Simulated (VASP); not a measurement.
The system is NiBi.

```xyz
4
Lattice="4.1179 0.0000 0.0000 -2.0590 3.5662 0.0000 0.0000 0.0000 5.2438" Properties=species:S:1:pos:R:3 pbc="T T T"
Bi    2.1552    1.2423    3.8789
Bi    0.0547    2.4126    1.3313
Ni    0.0421    0.0032    0.0034
Ni    0.0355    0.0372    2.6253
```

The cell comes from a database or a generator and needn't be the stable form of this composition.

The cell isn't the ideal one: atoms moved at random, drawn with an rms of 0.1 Å.

* Program: VASP 6.6.1
* Task: relaxation of the atoms
* Functional: PBEsol
* Potentials or basis: VASP PAW PBE potentials, release 64 (Bi_d, Ni)
* Cutoff: 520 eV
* k mesh: 8 × 8 × 5
* Occupations: methfessel-paxton, width 0.1 eV
* Spin: collinear spin, ferromagnetic start
* Starting moments: [0.0, 0.0, 1.0, 1.0] μB
* Hubbard terms: Ni d U = 7 eV, J = 1.0 eV

At the start: pressure -6.4 GPa; volume 19.25 Å³/atom.

Q: Where does the relaxation end?

A: Over 11 steps the energy falls by 5.9 meV/atom; space group P6_3/mmc (No. 194, to 0.05 Å); moment 0.00 μB per cell.

The path:
| step | energy change (eV) | largest force (eV/Å) | pressure (GPa) |
| --- | --- | --- | --- |
| 1 | 0.0000 | 0.4621 | -6.45 |
| 2 | -0.0062 | 0.4057 | -6.47 |
| 3 | -0.0152 | 0.2390 | -6.58 |
| 4 | -0.0154 | 0.2178 | -6.48 |
| 5 | -0.0179 | 0.1819 | -6.60 |
| 6 | -0.0225 | 0.0783 | -6.62 |
| 7 | -0.0185 | 0.1494 | -6.55 |
| 8 | -0.0231 | 0.0511 | -6.62 |
| 9 | -0.0236 | 0.0200 | -6.66 |
| 10 | -0.0236 | 0.0195 | -6.58 |
| 11 | -0.0237 | 0.0094 | -6.72 |

Final structure:
```
Bi Ni
1.0
     4.11794    0.00000    0.00000
    -2.05897    3.56624    0.00000
     0.00000    0.00000    5.24381
Bi Ni
2 2
Direct
  0.69756 0.34836 0.73970
  0.36354 0.68124 0.23961
  0.03026 0.01498 0.98946
  0.03074 0.01437 0.48932
```

Caveat: the PAW data sets were made with another functional, which shifts forces and pressure a little; the U is typed as a test and isn't derived for this compound.

The PBEsol+U relaxation behind this (4 atoms in its input) took 41 min on one MPI rank of Intel Xeon Platinum 8488C (Sapphire Rapids). Command: `mpirun -np 1 vasp_std > vasp.out`. The host was shared with other jobs, which can slow a run.
